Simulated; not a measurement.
## What DFT gives for Na3SbO4

```xyz
16
Lattice="5.8377 0.0000 0.0000 0.0000 6.6436 0.0000 -1.8129 0.0000 5.1481" Properties=species:S:1:pos:R:3 pbc="T T T"
O     0.5005    2.2721    2.4247
O     4.4308    2.2721    0.1493
O     3.5243    4.3715    2.7233
O    -0.4060    4.3715    4.9988
Na    2.4656    2.6176    1.2870
Na    1.5592    4.0260    3.8610
Sb   -0.4532    0.9035    1.2870
Sb   -1.3597    5.7401    3.8610
O     1.1851    0.6843    0.0000
O     3.7462    0.6843    2.5740
O     4.6527    5.9593    0.0000
O     0.2786    5.9593    2.5740
Na    2.4656    5.8065    1.2870
Na    1.5592    0.8371    3.8610
Na   -0.4532    4.1124    1.2870
Na   -1.3597    2.5312    3.8610
```

Method: PBE, no spin polarisation; PAW, plane waves to 420 eV, 4×4×6 Γ-centred mesh, fermi-dirac occupations (width 0.1 eV), atoms fixed.

Q: What is the band gap?

A: The gap is 1.93 eV, direct at the points sampled. A semilocal functional usually gives too small a gap.

Q: Is the cell too large or too small?

A: The pressure is -1.5 GPa (compression positive), so with the atoms held at these fractions the cell would first shrink; the forces are large, so a full relaxation may end otherwise. The principal stresses -2.6, -2.5, 0.7 GPa differ, so its shape would change too.

Q: What is the formation energy?

A: -1.61 eV an atom against the elements' usual phases (free molecules for gases, crystals otherwise, with no correction for O₂ or N₂), so it is bound against them; other compounds may still compete. Relaxing would lower it.

Q: Where is the largest force?

A: The largest is on O1 (and as large on other atoms): 1.13 eV/Å, components (-0.42, -0.79, -0.70). It makes 7° with the line to a nearest neighbour, Sb7 at 2.02 Å, pointing towards it.

Q: Which orbitals make up the band edges?

A: Within 0.7 eV of the edges, the states project mainly on O p (97 %) below the gap and on O p (43 %), Na s (21 %) and Sb s (20 %) above it.

Q: What do density and ELF say about some of the short contacts?

A: O–Sb at 2.02 Å: least valence density 0.78 e/Å³ and ELF 0.34 there. O–Na at 2.29 Å: least valence density 0.17 e/Å³ and ELF 0.04 there, a closed-shell (ionic or weak) contact. These are pseudo-fields; inside the PAW spheres they differ from the all-electron ones.

Origin: a database entry at a rescaled volume. 

The run behind this (16 atoms in its input) needed 46 s on one thread of Arm Neoverse V2, with a peak memory of 0.72 GiB. The command was `dft run input.yaml --threads 1 --pin off --max-ram 2560MiB --backend cpu --events-out ev --progress --plain --runs-dir out`. The host was shared, so the time is rough. The program was a development build.
